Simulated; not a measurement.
Set up this calculation, as the native input.

- Task: single point
- Functional: PBE
- Potentials or basis: built-in PAW
- Cutoff: 420 eV (not typed: the program's choice for these potentials)
- k mesh: 7 × 7 × 7
- Occupations: fermi-dirac, width 0.05 eV
- Spin: no spin polarisation

The system is SrHfO3.

```
Hf Sr O
1.0
     4.11380    0.00000    0.00000
     0.00000    4.11380    0.00000
     0.00000    0.00000    4.11380
Hf Sr O
1 1 3
Cartesian
  -0.0077 -0.0079 0.0575
  2.0368 2.0732 2.0052
  0.0035 -0.0173 2.0675
  0.0131 2.0759 -0.0108
  2.0449 0.0293 0.0022
```

The cell isn't the ideal one: atoms moved at random, drawn with an rms of 0.05 Å.

These files were run (other wordings do the same):

input.yaml

```yaml
crystal:
  lattice:
    - [4.1138, 0.0, 0.0]
    - [0.0, 4.1138, 0.0]
    - [0.0, 0.0, 4.1138]
  atoms:
    - { symbol: Hf, position: [-0.001877, -0.001917, 0.01397] }
    - { symbol: Sr, position: [0.495107, 0.503957, 0.487426] }
    - { symbol: O, position: [0.000846, -0.004209, 0.502571] }
    - { symbol: O, position: [0.003193, 0.504608, -0.002614] }
    - { symbol: O, position: [0.497093, 0.007111, 0.000536] }
hamiltonian:
  xc: pbe
  pseudopotentials: { kind: paw }
kpoints:
  mp_grid: { grid: [7, 7, 7] }
scf:
  occupations: { method: fermi_dirac, width: 0.05 }
output:
  forces: true
  stress: true
  eigenvalues: true
```

Potentials or basis: built-in PAW.

Run with:

```bash
$ dft run input.yaml --threads 2 --pin off --max-ram 5120MiB --backend cpu --events-out ev --progress --plain --runs-dir out
```

Results of the run:

| Quantity | Value |
| --- | --- |
| Pressure | 4.7 GPa |
| Largest force | 0.862 eV/Å |
| Band gap on the k mesh | 3.89 eV, indirect (least direct gap 4.03 eV) |

Caveat: odd divisions of the mesh miss points on the zone boundary, where band edges often lie, so the gap on the mesh can be too wide; the pressure holds a Pulay correction of +0.5 GPa for the finite cutoff; spin-orbit coupling is left out, which moves the levels of the heavy elements.

Run time: 18 s on 2 threads of Arm Neoverse V2, with other jobs on the host, peak memory 0.54 GiB.
